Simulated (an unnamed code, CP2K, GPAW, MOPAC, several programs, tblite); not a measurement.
## What each method gives for HgF (I4/mmm)

HgF (started from an entry of an open crystallographic database), relaxed with r2SCAN+rVV10 in the unnamed code, was computed with several methods. It is tetragonal, I4/mmm (No. 139); conventional cell a = 3.593 Å, c = 11.015 Å, 17.77 Å³ an atom. Hg has 1 F at 2.16 Å and 1 Hg at 2.53 Å; F has 1 Hg at 2.16 Å. Calculated for a static, non-magnetic cell.

```yaml
crystal:
  lattice:
    - [-1.79633, 1.79633, 5.50737]
    - [1.79633, -1.79633, 5.50737]
    - [1.79633, 1.79633, -5.50737]
  atoms:
    - { symbol: Hg, position: [0.11483, 0.11483, 0.00000] }
    - { symbol: Hg, position: [0.88517, 0.88517, 0.00000] }
    - { symbol: F, position: [0.31056, 0.31056, 0.00000] }
    - { symbol: F, position: [0.68944, 0.68944, 0.00000] }
```

Gaps and times are for a single point on this cell; volume and bulk modulus come from each method's own relaxation or energy curve at fixed shape, which is too stiff where a cell has free coordinates or axes. Times are rough, from shared hosts (Arm Neoverse V1), and each method has its own mesh and cell size. A dagger marks a closed or tiny gap in a crystal that DFT finds insulating: a failure of the method or a wrong SCF state. A double dagger marks a value from a curve with shape and coordinates held. The energy curve of PM7 (MOPAC) is jagged, so its SCF state, and with it the gap, is in doubt. A star marks a curve whose lowest point is an end point. PM6 (MOPAC), PM7 (MOPAC), GFN1-xTB (tblite), GFN2-xTB (tblite) treat a cluster of cells at its zone centre, which samples few k points: where these miss a band edge, the gap comes out too large for that reason alone. Gaps from k meshes are read at a limited set of points (mesh, symmetry points, PBE's band edges), so each method's own least gap may be somewhat smaller. xTB and the PM methods were fitted mostly to molecules, and can miss a solid's gap by electronvolts. Minimal bases can be far off for gaps. Curves at held shape can't give the bulk modulus of a layered or molecular crystal, so none is listed. GLLB-SC's gap includes the derivative discontinuity. d marks a direct gap, i an indirect one (no mark: not told apart), a dash a value that wasn't computed or didn't pass its checks.

```
                              method              kind  gap (eV)  own volume (Å³/atom)  bulk modulus (GPa)  atoms computed  processor time
light PBE (260 eV and a coarse mesh)  light plane-wave    1.28 i                     –                   –               4           1.5 s
                   GFN1-xTB (tblite)     tight binding     0.00†                17.77‡                   –              72               –
                         PM7 (MOPAC)    semi-empirical      6.93                     –                   –              72               –
                   GFN2-xTB (tblite)     tight binding      1.40                     –                   –              72               –
                                 PBE         semilocal    1.36 i                     –                   –               4            12 s
                         PM6 (MOPAC)    semi-empirical      2.84                     –                   –              72               –
                              r2SCAN         semilocal    1.58 i                     –                   –               4            35 s
                      PBE/SZV (CP2K)       small basis    1.53 i                     –                   –               4               –
                      GLLB-SC (GPAW)   model potential      1.90                     –                   –               4               –
                     PBE/DZVP (CP2K)       small basis    1.26 i               19.45*‡                   –               4               –
```

Against r2SCAN (1.58 eV) and with closed or daggered gaps left aside, the nearest gap at the points sampled is that of PBE/SZV (CP2K) (-0.05 eV) and the farthest that of PM7 (MOPAC) (+5.35 eV). r2SCAN is only a yardstick of convenience: semilocal gaps usually lie below measured ones, which GLLB-SC and hybrids aim to mend.

Runs without a result: PBE/single zeta (GPAW) (single point).

Spin-orbit coupling is left out; in compounds of Pb, Bi, Tl or Hg it can lower a gap by up to about 1 eV, split its edges or invert the bands.
